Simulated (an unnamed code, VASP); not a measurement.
**SrO in two plane-wave programs**

Aim: how closely do two programs agree when they are given the same cell, functional and k mesh? The cell is taken from a series of runs on this material, whose earlier steps may have relaxed, scaled, displaced or heated it; both programs get it as it stands.

Main program and level: unnamed code; plane waves, with VASP 6.6.1 beside it; r2SCAN.

### Step 1. Set-up

It takes space group Fm-3m (No. 225, cubic). The conventional cell has a = 5.160 Å, b = 5.160 Å, c = 5.160 Å, α = 90.00°, β = 90.00°, γ = 90.00°. Nearest to Sr lie 6 O at 2.58 Å. Nearest to O lie 6 Sr at 2.58 Å. Farther neighbours and most contacts between anions are not listed.

### Step 2. The unnamed code: elastic constants, r2SCAN

The unnamed code runs on its default PAW (the set named soft_2) files.

Elastic constants are differences of stresses under small strains, so they test the stress and the mesh.

Input file input.yaml:

```yaml
crystal:
  lattice:
    - [0.0, 2.5799239851, 2.5799239851]
    - [2.5799239851, 0.0, 2.5799239851]
    - [2.5799239851, 2.5799239851, 0.0]
  atoms:
    - { symbol: Sr, position: [0.0, 0.0, 0.0] }
    - { symbol: O, position: [0.5, 0.5, 0.5] }
kpoints:
  mp_grid: { grid: [6, 6, 6] }
hamiltonian:
  xc: r2scan
scf:
  occupations: { method: gaussian, width: 0.02 }
output:
  forces: true
  stress: true
  eigenvalues: true
elastic:
  mode: relaxed_ion
  stencil: two_point
```

Launch:

```bash
dft run input.yaml --threads 4 --pin off --max-ram 8192MiB --backend cpu --events-out ev --progress --plain --runs-dir out
```

Numbers of over 12 decimals in the logs are rounded to 6 here.

Log:

```text
Engine: dft, aarch64-unknown-linux-gnu
Pseudopotentials: kind: paw
Pseudopotential: Sr, paw, valence charge 10, recommended cutoff 500 eV (meta_gga), Sr.paw
Pseudopotential: O, paw, valence charge 6, recommended cutoff 500 eV (meta_gga), O.paw
Functional definition: r2SCAN
  parameter k0 = 0.174
  parameter k1 = 0.065
  parameter a1 = 4.9479
  exchange = r2scan_x(k0 = k0, k1 = k1, a1 = a1)
  correlation = r2scan_c
Crystal: 2 atoms, lattice volume = 34.344 Å³
Basis set: ecut = 500 eV, 893 PW (Γ), exchange–correlation on 108×108×108 points (64 copies of the dense FFT grid, shifted against one another)
Bands: 12, of which v1, the nominal top of the filled ones, is band 8 counted from 1 (7 counted from 0)
Symmetry: 48 space group operations
Space group: Fm-3m (ITA 225), of the structure as read, at distance tolerance 3.3e-5 Å
k-points: 16 of 216
Non-local potential: Sr, projectors of the file, l = 0: 3, l = 1: 2, l = 2: 2
Non-local potential: O, projectors of the file, l = 0: 2, l = 1: 2, l = 2: 1
PAW form: soft (Blöchl's): semilocal exchange-correlation on the pseudo side does not see the compensation charge
PAW frozen core: Sr, regenerated for the run's functional (the file was generated under x = pbe(κ = 0.804, μ = 0.219515), c = pbe(β = 0.066725))
PAW frozen core: O, regenerated for the run's functional (the file was generated under x = pbe(κ = 0.804, μ = 0.219515), c = pbe(β = 0.066725))
PAW one-centre angular grid: Sr, 302 points (default); XC on 160 Gauss nodes
PAW one-centre angular grid: O, 302 points (default); XC on 160 Gauss nodes
Initial density: superposition of atomic densities (neutral atoms: chi_scale 0, normalization atom), corrected by the library's trained network
Initial wavefunctions: pseudopotential atomic-orbital guess
Functional: x = r2scan, c = r2scan; τ floored in thin density (d = 2e-4 eV/Å³)
SCF iter   1: F=—  HF=-4126.974990 eV  |F-HF|=—  |Δ(HF+E_count)|=         —  Δρ=8.32e-3  dr2=3.22e-2  dr2_τ=5.57e-2  ethr=1.77e-3  ⟨swp⟩=8.6  Hψ=1511  notcnv=0
preconditioner: auto → none  [insulator: Δε(μ)=4.042 eV  Ē_g=17.216 eV  σ=0.020 eV  W_gap=1.00  n_scr=8 (ndim 8)  ℏωp=23.7 eV  f_vac=0.000  D(μ)=0.00/eV (n_scr^D=0)  ε∞_Penn≈2.9]
SCF iter   2: F=—  HF=-4127.058289 eV  |F-HF|=—  |Δ(HF+E_count)|=   8.33e-2  Δρ=8.57e-3  dr2=1.45e-2  dr2_τ=3.58e-3  ethr=2.02e-4  ⟨swp⟩=3.0  Hψ=521  notcnv=0
SCF iter   3: F=—  HF=-4127.055306 eV  |F-HF|=—  |Δ(HF+E_count)|=   2.98e-3  Δρ=2.36e-3  dr2=9.95e-4  dr2_τ=1.14e-4  ethr=9.09e-5  ⟨swp⟩=2.0  Hψ=298  notcnv=0
SCF iter   4: F=—  HF=-4127.055262 eV  |F-HF|=—  |Δ(HF+E_count)|=   4.38e-5  Δρ=5.24e-4  dr2=7.01e-5  dr2_τ=9.13e-6  ethr=6.22e-6  ⟨swp⟩=2.4  Hψ=312  notcnv=0
SCF iter   5: F=—  HF=-4127.055257 eV  |F-HF|=—  |Δ(HF+E_count)|=   4.46e-6  Δρ=1.05e-4  dr2=3.10e-6  dr2_τ=2.50e-7  ethr=4.38e-7  ⟨swp⟩=2.1  Hψ=245  notcnv=0
SCF iter   6: F=—  HF=-4127.055246 eV  |F-HF|=—  |Δ(HF+E_count)|=   1.16e-5  Δρ=2.70e-5  dr2=2.50e-7  dr2_τ=2.56e-8  ethr=1.94e-8  ⟨swp⟩=2.6  Hψ=322  notcnv=0
SCF iter   7: F=—  HF=-4127.055255 eV  |F-HF|=—  |Δ(HF+E_count)|=   8.86e-6  Δρ=8.34e-6  dr2=2.53e-8  dr2_τ=7.20e-10  ethr=1.56e-9  ⟨swp⟩=2.1  Hψ=245  notcnv=0
SCF iter   8: F=—  HF=-4127.055255 eV  |F-HF|=—  |Δ(HF+E_count)|=   3.94e-9  Δρ=9.38e-7  dr2=2.25e-10  dr2_τ=1.18e-11  ethr=1.58e-10  ⟨swp⟩=2.0  Hψ=232  notcnv=0
SCF iter   9: F=—  HF=-4127.055255 eV  |F-HF|=—  |Δ(HF+E_count)|=  3.64e-12  Δρ=8.24e-8  dr2=1.34e-12  dr2_τ=3.57e-13  ethr=1.41e-12  ⟨swp⟩=2.3  Hψ=284  notcnv=0
SCF iter  10: F=-4127.055255 eV  HF=-4127.055255 eV  |F-HF|=9.09e-13  |Δ(HF+E_count)|=    0.00e0  Δρ=1.02e-8  dr2=3.82e-14  dr2_τ=1.71e-14  ethr=1.00e-12  ⟨swp⟩=5.8  Hψ=781  notcnv=0
SCF 1 converged in 10 iterations: F = -4127.055255 eV  dr2 = 3.82e-14
  greatest PAW one-centre occupation: 0.988 electrons in one spin orbital (limit 2), on the Sr atom at site 0 (counted from 0), in its partial waves of l = 0
Initial density: handed on by an earlier stage of this run
Initial wavefunctions: those handed on with the density
[...]
preconditioner: auto → none  [insulator: Δε(μ)=3.799 eV  Ē_g=17.084 eV  σ=0.020 eV  W_gap=1.00  n_scr=8 (ndim 8)  ℏωp=23.7 eV  f_vac=0.000  D(μ)=0.00/eV (n_scr^D=0)  ε∞_Penn≈2.9]
[...]
SCF 2 converged in 2 iterations: F = -4127.055255 eV  dr2 = 2.20e-14
Crystal: 2 atoms, lattice volume = 34.275 Å³
Symmetry: 16 space group operations
k-points: 30 of 216
[...]
preconditioner: auto → none  [insulator: Δε(μ)=3.792 eV  Ē_g=17.094 eV  σ=0.020 eV  W_gap=1.00  n_scr=8 (ndim 8)  ℏωp=23.7 eV  f_vac=0.000  D(μ)=0.00/eV (n_scr^D=0)  ε∞_Penn≈2.9]
[...]
SCF 3 converged in 8 iterations: F = -4127.055184 eV  dr2 = 4.03e-14
Crystal: 2 atoms, lattice volume = 34.413 Å³
[...]
preconditioner: auto → none  [insulator: Δε(μ)=3.795 eV  Ē_g=17.076 eV  σ=0.020 eV  W_gap=1.00  n_scr=8 (ndim 8)  ℏωp=23.7 eV  f_vac=0.000  D(μ)=0.00/eV (n_scr^D=0)  ε∞_Penn≈2.9]
[...]
SCF 4 converged in 6 iterations: F = -4127.055183 eV  dr2 = 2.89e-14
Symmetry: 8 space group operations
k-points: 46 of 216
[...]
preconditioner: auto → none  [insulator: Δε(μ)=3.797 eV  Ē_g=17.084 eV  σ=0.020 eV  W_gap=1.00  n_scr=8 (ndim 8)  ℏωp=23.7 eV  f_vac=0.000  D(μ)=0.00/eV (n_scr^D=0)  ε∞_Penn≈2.9]
[...]
SCF iter   5: F=—  HF=-4127.055241 eV  |F-HF|=—  |Δ(HF+E_count)|=   3.52e-9  Δρ=3.05e-6  dr2=2.11e-9  dr2_τ=2.48e-10  ethr=1.35e-11  ⟨swp⟩=2.0  Hψ=874  notcnv=0
SCF iter   6: F=—  HF=-4127.055241 eV  |F-HF|=—  |Δ(HF+E_count)|=  3.88e-10  Δρ=1.37e-7  dr2=1.59e-12  dr2_τ=1.12e-12  ethr=1.32e-11  ⟨swp⟩=3.0  Hψ=875  notcnv=0
SCF iter   7: F=—  HF=-4127.055241 eV  |F-HF|=—  |Δ(HF+E_count)|=  9.09e-13  Δρ=1.17e-7  dr2=1.16e-12  dr2_τ=3.29e-13  ethr=9.93e-15 (applied; sched 1.00e-12)  ⟨swp⟩=2.2  Hψ=931  notcnv=0
SCF iter   8: F=-4127.055241 eV  HF=-4127.055241 eV  |F-HF|=9.09e-13  |Δ(HF+E_count)|=  4.55e-12  Δρ=6.30e-9  dr2=4.56e-15  dr2_τ=2.19e-15  ethr=1.00e-12  ⟨swp⟩=3.8  Hψ=2414  notcnv=0
SCF 5 converged in 8 iterations: F = -4127.055241 eV  dr2 = 4.56e-15
iter 1 solved again at ethr=5.83e-12 eV; its pass at ethr=3.10e-3 eV (dr2=9.32e-10 eV) is discarded
SCF iter   1: F=—  HF=-4127.055241 eV  |F-HF|=—  |Δ(HF+E_count)|=         —  Δρ=5.26e-6  dr2=9.95e-10  dr2_τ=5.15e-9  ethr=5.83e-12  ⟨swp⟩=2.8  Hψ=4559  notcnv=0
SCF iter   2: F=—  HF=-4127.055241 eV  |F-HF|=—  |Δ(HF+E_count)|=   3.15e-9  Δρ=2.67e-6  dr2=2.49e-10  dr2_τ=3.73e-10  ethr=5.83e-12  ⟨swp⟩=2.0  Hψ=851  notcnv=0
SCF iter   3: F=—  HF=-4127.055241 eV  |F-HF|=—  |Δ(HF+E_count)|=  8.04e-10  Δρ=9.80e-7  dr2=2.48e-10  dr2_τ=3.44e-11  ethr=1.56e-12  ⟨swp⟩=2.0  Hψ=874  notcnv=0
SCF iter   4: F=—  HF=-4127.055241 eV  |F-HF|=—  |Δ(HF+E_count)|=  4.09e-11  Δρ=1.81e-7  dr2=4.01e-12  dr2_τ=1.68e-12  ethr=1.55e-12  ⟨swp⟩=2.0  Hψ=688  notcnv=0
SCF iter   5: F=-4127.055241 eV  HF=-4127.055241 eV  |F-HF|=0.00e0  |Δ(HF+E_count)|=  4.55e-12  Δρ=2.89e-8  dr2=6.88e-14  dr2_τ=4.00e-14  ethr=1.00e-12  ⟨swp⟩=4.0  Hψ=2486  notcnv=0
SCF 6 converged in 5 iterations: F = -4127.055241 eV  dr2 = 6.88e-14
SCF converged after 2 iterations
Free energy (F): -4127.055255 eV
Harris-Foulkes:  -4127.055255 eV  (|F-HF|=0.00e0)
Internal energy: -4127.055255 eV  (E = F + TS)
E sigma→0 (E₀):  -4127.055255 eV
Fermi energy:    9.394667 eV
--- Per-component energies (eV) ---
  E_band       = -71.532130
  E_kinetic    = 424.229212
  E_local      = -869.655595  (includes V_loc(G=0)·N_el)
  E_nonlocal   = 248.877544
  E_hartree    = 236.565313
  E_xc         = -239.165537
  E_vxc        = -286.628582  (∫ρ·V_xc dr)
  E_paw        = -2875.199753  (= ΣΔE_a)
  E_vpaw       = -77.961092  (= ΣTr[D̂ρ^β])
  E_aug_tail   = 0.001086  (compensation charges beyond the density's cutoff)
  E_vtau       = 16.474666  (kinetic-family band-sum trace: ∫τ·v_τ [+ j·A + Jᵃ·Aᵃ] dr)
  E_ewald      = -1052.529547
  E_core_change = -0.177977  (= ΣΔE_core)
  E_smearing   = -0.000000  (= −TS)
  E_closure    = 0.000000  (closes the sum)
  Σ components = -4127.055255   (vs F -4127.055255, Δ=0.00e0)
--- Forces (eV/Å), atoms counted from 1 ---
  atom   1  Sr     0.00000000    -0.00000000     0.00000000
  atom   2  O      0.00000000     0.00000000     0.00000000
  max |Σ_I F_I| component: 2.50e-29 eV/Å
--- Stress (GPa, compression-positive) ---
        0.000263       0.000000      -0.000000
       -0.000000       0.000263       0.000000
        0.000000       0.000000       0.000263
  P = ⅓ Tr σ = 0.0003 GPa (0.003 kbar)
--- Band table (eV; the first three rows and the last of 16) ---
  k-point 0: bands = [... 4 lower, -6.9123, 7.4951, 7.4951, 7.4951, 12.0843, 14.3098, 14.3098, 14.3098]
  k-point 1: bands = [... 4 lower, -6.5615, 6.8211, 7.1867, 7.1867, 13.2148, 14.0722, 14.8438, 14.8438]
  k-point 2: bands = [... 4 lower, -6.1135, 5.8304, 6.6507, 6.6507, 14.2259, 15.3478, 16.1480, 16.1480]
  k-point 15: bands = [... 4 lower, -6.6433, 6.6495, 7.0570, 7.1832, 12.6654, 15.6326, 16.6428, 19.2185]
--- Elastic constants: 2 strain directions × 2 members + reference (group order 48) ---
  dense FFT box of the reference and of every strained cell: 27×27×27
  strains applied: 11, 23; error gains: componentwise 1.00 (the most a stress slope's error grows in a printed constant), spectral 1.73 (1 for all six strains in a standard setting)
  C = ∂σ_k/∂η_j (tension-positive GPa; Voigt order 11 22 33 23 13 12):
       183.158     48.837     48.837      0.000     -0.000     -0.000
        48.837    183.158     48.837      0.000      0.000      0.000
        48.837     48.837    183.158      0.000     -0.000      0.000
         0.000      0.000      0.000     55.390      0.000      0.000
         0.000     -0.000     -0.000      0.000     55.390      0.000
        -0.000      0.000     -0.000     -0.000     -0.000     55.390
  reference stress σ⁰ (GPa):     -0.000     -0.000     -0.000      0.000      0.000      0.000
  C* (energy form; C + prestress term) asymmetry max|C*_kj − C*_jk| = 3.553e-14 GPa — a small one proves nothing (zero by symmetry where the batch's group is 432, −43m or m−3m); a large one is finite-difference/SCF noise where every solve meets its electron count
  moduli (Voigt/Reuss/Hill, GPa): K = 93.61/93.61/93.61   G = 60.10/59.57/59.83   E = 147.97   ν = 0.237
  mechanically stable: yes (min eigenvalue of sym C = 55.39 GPa)
  strain η (Voigt 11):  stress-route row diagonal C_11 = 183.16 GPa, energy-path curvature d²(F+E_count+ΔE)/dδ²/Ω₀ = 183.09 GPa
         δ    σ_11 (GPa)             F (eV)   n_scf  n_hpsi   n_pw
    -2.000e-3      -0.3710       -4127.0551837       8    8352    893   relax 0 steps, max|allowed force component| 2.37e-30 eV/Å
     2.000e-3       0.3617       -4127.0551833       6    7352    893   relax 0 steps, max|allowed force component| 1.68e-30 eV/Å
  strain η (Voigt 23):  stress-route row diagonal C_44 = 55.39 GPa, energy-path curvature d²(F+E_count+ΔE)/dδ²/Ω₀ = 55.40 GPa
         δ    σ_23 (GPa)             F (eV)   n_scf  n_hpsi   n_pw
    -2.000e-3      -0.1108       -4127.0552406       8   13115    893   relax 0 steps, max|allowed force component| 8.85e-29 eV/Å
     2.000e-3       0.1108       -4127.0552406       5   10102    893   relax 0 steps, max|allowed force component| 1.14e-28 eV/Å
```

The job ended after 4 s (4 threads of Arm Neoverse V2, shared host; peak memory 0.37 GiB).

Reading the cycles: dr2 is the Hartree energy of the density residual (eV), the measure of convergence; HF is the Harris–Foulkes estimate of the energy, which meets the free energy F at convergence.

[end of part 1 of 2]

[Lines on the potential files, build, host, timing and source positions are cut from VASP's logs without a mark.]

[Logs are printed without paths, hosts, clocks, repeated set-up lines and the standing remarks that a program may print on its own settings, such as how far it seeks lower states.]

[Hosts, paths, dates, database ids (printed as entryN), source tags and the programs' standing remarks are cut or masked in the printed files.]

[VASP runs that did not converge can be left out without a line of their own.]
